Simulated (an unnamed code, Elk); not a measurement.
## InRh: Fourier components of the all-electron density

```
CELL_PARAMETERS angstrom
3.19600 0.00000 0.00000
0.00000 3.19600 0.00000
0.00000 0.00000 3.19600
ATOMIC_POSITIONS crystal
In 0.50000 0.50000 0.50000
Rh 0.00000 0.00000 0.00000
```

Atoms are numbered in the order listed.

The geometry is COD entry 1539275, unchecked; take it as a test cell.

No spin–orbit coupling, which matters for the heavy atoms here.

Computed with DFT, PBE, all-electron APW+lo, Dirac cores, scalar-relativistic bands (Elk 11.2.3 with local patches).

The runs use a Γ-centred 9×9×9 k mesh, Fermi–Dirac smearing of 0.0272 eV, R·Kmax = 8 on the mean sphere radius, lmax = 10, no spin polarisation; the unnamed code's LAPW agrees with Elk's plain run of this crystal in finding no gap (where the two part, Elk's levels and gaps are left out).

|F| is in electrons for the cell listed above (2 atoms), for atoms at rest (no thermal factor, no anomalous dispersion); h k l refer to that cell's reciprocal vectors, one member of each set of equal d and |F|.

| h k l | count | d (Å) | sin θ/λ (1/Å) | F modulus (e) |
| --- | --- | --- | --- | --- |
| 1 0 0 | 6 | 3.1960 | 0.156 | 3.55 |
| 0 1 -1 | 12 | 2.2599 | 0.221 | 72.98 |
| 1 1 -1 | 8 | 1.8452 | 0.271 | ? |
| 2 0 0 | 6 | 1.5980 | 0.313 | ? |
| 1 0 2 | 24 | 1.4293 | 0.350 | 3.18 |
| 1 1 2 | 24 | 1.3048 | 0.383 | 57.09 |
| 0 2 -2 | 12 | 1.1300 | 0.442 | 52.51 |
| 1 2 -2 | 24 | 1.0653 | 0.469 | 2.40 |
| 0 3 0 | 6 | 1.0653 | 0.469 | 2.47 |
| 3 0 -1 | 24 | 1.0107 | 0.495 | 48.98 |
| 3 1 1 | 24 | 0.9636 | 0.519 | 2.14 |
| 2 -2 2 | 8 | 0.9226 | 0.542 | 46.31 |
| 2 3 0 | 24 | 0.8864 | 0.564 | 1.90 |
| 1 -2 -3 | 48 | 0.8542 | 0.585 | 44.09 |
| 0 4 0 | 6 | 0.7990 | 0.626 | 42.22 |
| 2 -2 -3 | 24 | 0.7751 | 0.645 | 1.58 |
| 4 0 1 | 24 | 0.7751 | 0.645 | 1.63 |
| 4 1 -1 | 24 | 0.7533 | 0.664 | 40.68 |
| 3 3 0 | 12 | 0.7533 | 0.664 | 40.71 |
| 3 3 1 | 24 | 0.7332 | 0.682 | 1.50 |
| 2 4 0 | 24 | 0.7146 | 0.700 | 39.35 |
| 2 4 -1 | 48 | 0.6974 | 0.717 | ? |
| 2 -3 3 | 24 | 0.6814 | 0.734 | 38.18 |
| 2 -4 -2 | 24 | 0.6524 | 0.766 | 37.10 |
| 3 4 0 | 24 | 0.6392 | 0.782 | 1.41 |
| 5 0 0 | 6 | 0.6392 | 0.782 | 1.44 |
| 3 -4 -1 | 48 | 0.6268 | 0.798 | 36.12 |
| 5 0 -1 | 24 | 0.6268 | 0.798 | 36.09 |
| 1 1 5 | 24 | 0.6151 | 0.813 | 1.44 |
| 3 -3 3 | 8 | 0.6151 | 0.813 | 1.40 |

(1) Fill in the row 2 0 0.

(2) Fill in the row 2 4 -1.

(3) Fill in the row 1 1 -1.

(4) What is F(000)?

Results:

(1) |F| = 63.35 e.

(2) |F| = 1.46 e.

(3) |F| = 3.53 e.

(4) The number of electrons in the cell, 94.

Wall time with 2 atoms in the input: unnamed code, 41 s, on one thread (processor not recorded). The unnamed code was a development build.
